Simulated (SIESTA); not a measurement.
Slab: AgPd, a slab with vacuum.

```xyz
6
Lattice="2.8141 0.0000 0.0000 -1.4070 2.4371 0.0000 0.0000 0.0000 26.6975" Properties=species:S:1:pos:R:3 pbc="T T T"
Ag    0.0000    0.0000    7.5000
Pd    1.4070    0.8124    9.8395
Ag    0.0000    0.0000   12.1790
Pd    1.4070    0.8124   14.5185
Ag    0.0000    0.0000   16.8580
Pd    1.4070    0.8124   19.1975
```

Program: SIESTA 5.4.2. Alike in all runs: task single point; level PBE; no spin polarisation; cell as given; k mesh 8 × 8 × 1; smearing fermi-dirac 0.05 eV; grid cutoff 800 Ry; energy shift 0.003 Ry. Hardware: 1 thread of Arm Neoverse N1, on a shared host.

Order these runs on this cell by their wall time, lowest first.
A. potentials or basis PseudoDojo 0.4 standard (PBE files), TZDP (energy shift 0.003 Ry; two zetas on semicore shells)
B. potentials or basis PseudoDojo 0.4 standard (PBE files), DZ (energy shift 0.003 Ry; two zetas on semicore shells)
C. potentials or basis PseudoDojo 0.4 standard (PBE files), DZP (energy shift 0.003 Ry; two zetas on semicore shells)

B (230 s), C (460 s), A (1000 s).

Caveats: the basis has no polarisation orbitals (some runs).
